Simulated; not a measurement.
MnGa4: why energy differences converge before total energies

Level of theory: DFT PBE, scalar-relativistic, plane waves, PAW.

```xyz
5
Lattice="-2.7719 2.7719 2.7719 2.7719 -2.7719 2.7719 2.7719 2.7719 -2.7719" Properties=species:S:1:pos:R:3 pbc="T T T"
Mn    0.0000    0.0000    0.0000
Ga    1.3859    1.3859   -1.3859
Ga    1.3859   -1.3859    1.3859
Ga   -1.3859    1.3859    1.3859
Ga    1.3859    1.3859    1.3859
```

```json
{
  "Γ-centred k-mesh": "10×10×10",
  "occupation rule": "Gaussian smearing, 0.1 eV",
  "list of starting moments (μB, in atom order)": "0.69 0 0 0 0",
  "check for lower electronic states after the SCF": "on"
}
```

A second cell has all atoms moved and the lattice slightly strained:

```yaml
crystal:
  lattice:
    - [-2.68248, 2.75669, 2.69512]
    - [2.76366, -2.74381, 2.76342]
    - [2.66334, 2.72467, -2.68224]
  atoms:
    - { symbol: Mn, position: [0.97337, 0.00827, 0.99066] }
    - { symbol: Ga, position: [0.04358, 0.02848, 0.52292] }
    - { symbol: Ga, position: [0.02232, 0.49980, 0.01768] }
    - { symbol: Ga, position: [0.51699, 0.98148, 0.01349] }
    - { symbol: Ga, position: [0.50934, 0.49376, 0.47263] }
```

It ran on a 8×8×8 mesh, another than the first cell's, which shifts the difference by nearly the same amount at every cutoff. Both were run at several values of the cutoff; energies per atom at zero smearing, errors against the largest value (600 eV), which isn't proved converged itself.

```
cutoff error, first cell (meV) error, second cell (meV)
200 eV                  8379.02                   8435.26
250 eV                  1322.72                   1330.99
300 eV                   136.84                    135.47
350 eV                     8.65                      9.24
420 eV                     1.52                      1.52
```

Question: At the largest value the second cell lies 149.01 meV/atom above the first. What is the error of that difference at each value, and where does each quantity come within 1 meV/atom?

Answer: The error of the difference is the second cell's error less the first's:
```tsv
cutoff	difference (meV)	its error (meV)
200 eV	205.25	56.24
250 eV	157.28	8.27
300 eV	147.65	-1.37
350 eV	149.60	0.59
420 eV	149.01	-0.01
```

No value below the largest brings the first cell's total energy within 1 meV/atom, while the difference is there from 350 eV on. Most of the error cancels, by a factor of about 149 in the median. A missing short wave mostly misdescribes the region near each nucleus, which both cells share; what doesn't cancel comes largely from the change of volume and bonding.

Time and hardware: 12 timed runs behind this (PBE single point; inputs of 5 atoms) took 5.9 s to 3.8 min of wall time each (median 46 s), on one thread of Arm Neoverse V1 or Intel Xeon 6975P-C (Granite Rapids). Launch command: `dft run input.yaml --threads 1 --pin off --max-ram 2560MiB --backend cpu --events-out ev --progress --plain --runs-dir out`. The hosts were shared, and the program was a development build.
